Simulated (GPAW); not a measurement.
# InAs (P6_3mc) in GPAW: settings compared

One crystal, InAs, is run at these levels: PBE, LDA, r2SCAN, revPBE+D3(BJ); tasks: single point, relaxation of cell and atoms.

All numbers are computed with GPAW 26.7.0; they aren't measurements. Logs are shortened: lines on timing, memory, paths and dates and some standing lists are left out, and cuts for length are marked. The log counts tension as positive stress, the text compression.

### 1 The crystal as given

The structure is hexagonal, space group P6_3mc (No. 186). The conventional cell has a = 4.311 Å, b = 4.311 Å, c = 7.089 Å, α = 90.00°, β = 90.00°, γ = 120.00°. In (site symmetry 3m) has 4 As at 2.64 to 2.65 Å as nearest neighbours. As (site symmetry 3m) is surrounded by 4 In at 2.64 to 2.65 Å.

Measurements of this composition are mostly on another form, of space group No. 216.

### 2 Single point, PBE

The input, run.py:

```python
from ase import Atoms
from ase.dft.bandgap import bandgap
from ase.io import write
from ase.units import GPa
from gpaw import GPAW, PW

atoms = Atoms(['In', 'In', 'As', 'As'],
              cell=[[4.3113997005, 0.0, 0.0],
                    [-2.1556998503, 3.7337816665, 0.0],
                    [0.0, 0.0, 7.08878558]],
              scaled_positions=[[0.3333333333, 0.6666666667, 0.00058814],
                                [0.6666666667, 0.3333333333, 0.50058814],
                                [0.3333333333, 0.6666666667, 0.37491186],
                                [0.6666666667, 0.3333333333, 0.87491186]],
              pbc=True)

calc = GPAW(mode=PW(700),
            xc='PBE',
            kpts={'size': (5, 5, 3), 'gamma': True},
            occupations={'name': 'fermi-dirac', 'width': 0.05},
            nbands=31,
            convergence={'density': 1e-05, 'energy': 1e-05},
            maxiter=100,
            txt='gpaw.txt')
atoms.calc = calc
energy = atoms.get_potential_energy()
forces = atoms.get_forces()
stress = atoms.get_stress()
calc.write('gs.gpw')
write('result.traj', atoms)
print(f'Energy: {energy:.6f} eV')
print('Forces (eV/A):')
print(forces.round(4))
print('Stress (GPa):', (stress / GPa).round(3))
print('Fermi level:', round(calc.get_fermi_level(), 4), 'eV')
print(f'Gap: {bandgap(calc)[0]:.4f} eV, direct: {bandgap(calc, direct=True)[0]:.4f} eV')
```

Potentials or basis: GPAW PAW data sets (gpaw-data 1.2.1), pw.

The run is started by

```console
$ OMP_NUM_THREADS=1 python run.py
```

gpaw.txt:

```text
__  _  _
 | _ |_)|_||  |
 |__||  | ||/\| - 26.7.0

Input parameters:
  mode=PW(ecut=700.0),
  convergence={'density': 1e-05, 'energy': 1e-05},
  kpts=MonkhorstPack(size=(5, 5, 3), gamma=True),
  maxiter=100,
  nbands=31,
  occupations=Occupations(name='fermi-dirac', width=0.05),
  xc=XC(name='PBE')

Diagonalizing LCAO Hamiltonian
Converting LCAO to pw mode

            As

        As  In

        In

Atoms  # Å, Bohr magnetons
|   | symbol |         x |        y |        z |    initial magnetic moments |
|---|--------|-----------|----------|----------|-----------------------------|
| 0 |     In | -0.000000 | 2.489188 | 0.004169 | ( 0.0000,  0.0000,  0.0000) |
| 1 |     In |  2.155700 | 1.244594 | 3.548562 | ( 0.0000,  0.0000,  0.0000) |
| 2 |     As | -0.000000 | 2.489188 | 2.657670 | ( 0.0000,  0.0000,  0.0000) |
| 3 |     As |  2.155700 | 1.244594 | 6.202063 | ( 0.0000,  0.0000,  0.0000) |

Unit cell  # Å
| periodic |         x |        y |        z |  lengths |     angles |
|----------|-----------|----------|----------|----------|------------|
|      yes |  4.311400 | 0.000000 | 0.000000 | 4.311400 |  90.000000 |
|      yes | -2.155700 | 3.733782 | 0.000000 | 4.311400 |  90.000000 |
|      yes |  0.000000 | 0.000000 | 7.088786 | 7.088786 | 120.000000 |

Number of symmetries: 6
Symmetry operations  # r_c * U_cc + t_c -> r_c
|   | kind |            matrix            |
|---|------|------------------------------|
| 0 |  σ   |  1, 1, 0,  0,-1, 0,  0, 0, 1 |
| 1 |  E   |  1, 0, 0,  0, 1, 0,  0, 0, 1 |
| 2 |  C3  |  0, 1, 0, -1,-1, 0,  0, 0, 1 |
| 3 |  σ   |  0,-1, 0, -1, 0, 0,  0, 0, 1 |
| 4 |  σ   | -1, 0, 0,  1, 1, 0,  0, 0, 1 |
| 5 |  C3  | -1,-1, 0,  1, 0, 0,  0, 0, 1 |

BZ-sampling:
  Number of BZ points: 75
  Number of IBZ points: 12

  Monkhorst-Pack size: [5, 5, 3]
  Monkhorst-Pack shift: [0, 0, 0]

K-points  # in reciprocal-cell coordinates
|     |                                coordinates |     weight |
|-----|--------------------------------------------|------------|
|   0 | (  0.00000000,   0.00000000,   0.00000000) | 0.01333333 |
|   1 | (  0.00000000,   0.00000000,   0.33333333) | 0.02666667 |
|   2 | (  0.20000000,   0.00000000,  -0.33333333) | 0.08000000 |
|   3 | (  0.20000000,   0.00000000,   0.00000000) | 0.08000000 |
|   4 | (  0.20000000,   0.00000000,   0.33333333) | 0.08000000 |
|   5 | (  0.40000000,  -0.20000000,   0.00000000) | 0.08000000 |
|   6 | (  0.40000000,  -0.20000000,   0.33333333) | 0.16000000 |
|   7 | (  0.40000000,   0.00000000,  -0.33333333) | 0.08000000 |
|   8 | (  0.40000000,   0.00000000,   0.00000000) | 0.08000000 |
|   9 | (  0.40000000,   0.00000000,   0.33333333) | 0.08000000 |
| ... |                                            |            |
|  11 | (  0.40000000,   0.40000000,   0.33333333) | 0.16000000 |

Plane wave coefficients: 4824
Cutoff: 700.0 eV

Spin-components: 1 (collinear spins)
Bands:           31
Projectors:      22
Spin-degeneracy: 2
Datatype:        complex128

Parallelization:
  kpt:    1
  domain: 1
  band:   1

Density:
  Valence electrons: 36.0
  Components: 1
  Grid points: [27 27 45]
  Charge: 0.0  # |e|

Potential:
  Grid points: [27 27 45]

species:
  In:
    name:    Indium
    Z:       49.0
    valence: 13
    core:    36
    charge:  0.0  # [|e|]
    compensation charges:
      type: gauss
      rc: 0.36  # [Å]
      lmax: 2
    cutoffs:
      filter: 2.09  # [Å]
      core: 2.48  # [Å]
    projectors
    | kind |    occ | energy [eV] | rcut [Å] |
    |------|--------|-------------|----------|
    |   5s |  2.000 |      -8.203 |    1.185 |
    |   5p |  1.000 |      -2.521 |    1.244 |
    |   4d | 10.000 |     -18.629 |    1.148 |
    |    s |        |      19.008 |    1.185 |
    |    p |        |      24.691 |    1.244 |
    |    d |        |       8.583 |    1.148 |

    Using partial waves for In as LCAO basis

  As:
    name:    Arsenic
    Z:       33.0
    valence: 5
    core:    28
    charge:  0.0  # [|e|]
    compensation charges:
      type: gauss
      rc: 0.33  # [Å]
      lmax: 2
    cutoffs:
      filter: 1.87  # [Å]
      core: 2.96  # [Å]
    projectors
    | kind |    occ | energy [eV] | rcut [Å] |
    |------|--------|-------------|----------|
    |   4s |  2.000 |     -14.487 |    1.058 |
    |   4p |  3.000 |      -5.196 |    1.058 |
    |    s |        |      12.725 |    1.058 |
    |    p |        |      22.016 |    1.058 |
    |    d |        |       0.000 |    1.058 |

    Using partial waves for As as LCAO basis

Reference energy: -442956.786521  # eV

eigensolver:
  PPCG
  Converge bands: occupied
  niter=2

density mixing:
  MSR1-Mixer
  Pratt-step length: 0.05
  Maximum mixing coefficient: 0.75
  Old densities: 10
  SVD Regularization: 0.005
  Good broyden scale: 1.0
  Trust region scale: 1.0
  Backstep threshold: 4.0
  History deletion threshold: 6.0
  Fourier metric: weight=20.0, sigma=0.015

occupation numbers:
  Fermi-Dirac:
    width: 0.0500  # eV

poisson solver:
  ecut: 5600.0  # eV

xc functional:
  name: PBE with 2 nearest neighbor stencil

convergence criteria:
- Maximum integral of absolute [dens]ity change: 1e-05 electrons / valence electron
- Maximum [total energy] change in last 3 cyles: 1e-05 eV / valence electron
- Maximum integral of absolute [eigenst]ate change: 4e-08 eV^2 / valence electron
maximum number of iterations: 100

SCF iterations
|iter     | |      energy | eigst |  dens |
|---------|-|-------------|-------|-------|
|iter:   1| |  -16.229559 | -0.30 |       |
|iter:   2| |  -16.141013 | -2.26 | -1.17 |
|iter:   3| |  -15.804135 | -1.85 | -1.21 |
|iter:   4| |  -15.805907 | -3.21 | -1.78 |
|iter:   5| |  -15.806154 | -3.98 | -2.31 |
|iter:   6| |  -15.806239c| -5.39 | -3.04 |
|iter:   7| |  -15.806248c| -6.18 | -3.49 |
|iter:   8| |  -15.806246c| -6.83 | -3.82 |
|iter:   9| |  -15.806246c| -7.57c| -4.77 |
|iter:  10| |  -15.806246c| -8.18c| -5.12c|

Converged in 10 steps
Energy contributions relative to reference atoms: (reference = -442956.786521)

Energy contributions:
  Kinetic:          47.777327
  Coulomb:         -44.308416
  Zero:              0.274130
  External:          0.000000
  Xc:              -19.548092
  Entropy:          -0.002390
  Spinorbit:         0.000000
  ----------------------------
  Free energy:     -15.807441
  Extrapolated:    -15.806246

dipole moment: (-0.000007, -0.000008, -20.135029)  # |e|*Ang

Fermi level: 4.592
Eigenvalues  # (at kpt = [0.000, 0.000, 0.000])
| band index |      eig [eV] | occ [0-2] |
|------------|---------------|-----------|
|          0 |        -9.830 |     2.000 |
|        ... |               |           |
|         11 |        -5.755 |     2.000 |
|         12 |        -1.086 |     2.000 |
|         13 |         3.566 |     2.000 |
|         14 |         3.566 |     2.000 |
|         15 |         4.239 |     1.998 |
|         16 |         4.485 |     1.790 |
[... 8 lines left out ...]
|         25 |        11.751 |     0.000 |
|         26 |        12.123 |     0.000 |
|        ... |               |           |
|         30 |        13.980 |     0.000 |

No gap
No difference between direct/indirect transitions

Forces  # eV/Ang
|        x |       y |        z |
|----------|---------|----------|
| -0.00000 | 0.00000 |  0.02283 |  # In   0
|  0.00000 | 0.00000 |  0.02269 |  # In   1
| -0.00000 | 0.00000 | -0.02269 |  # As   2
|  0.00000 | 0.00000 | -0.02272 |  # As   3

Stress tensor  # eV/Ang^3
|         x |         y |         z |
|-----------|-----------|-----------|
| -0.012079 | -0.000000 |  0.000000 |
| -0.000000 | -0.012079 |  0.000000 |
|  0.000000 |  0.000000 | -0.010925 |

# Writing to gs.gpw (mode='')
```

It took 34 s on 1 thread of Arm Neoverse V1, shared host; peak memory 0.22 GiB.

Results:

- Free energy: -15.8074 eV
- Pressure: 1.9 GPa
- Largest force: 0.023 eV/Å
- Band gap on the k mesh: none (metal or under the smearing width)

Forces in eV/Å, atoms in the order of the input:
```
In   0.000  0.000  0.023
In   0.000  0.000  0.023
As   0.000  0.000 -0.023
As   0.000  0.000 -0.023
```

Caveat: this crystal is a semiconductor, whose small gap the functional closes, so the metal is an error of the method.

(Continued in part 2 of 3.)
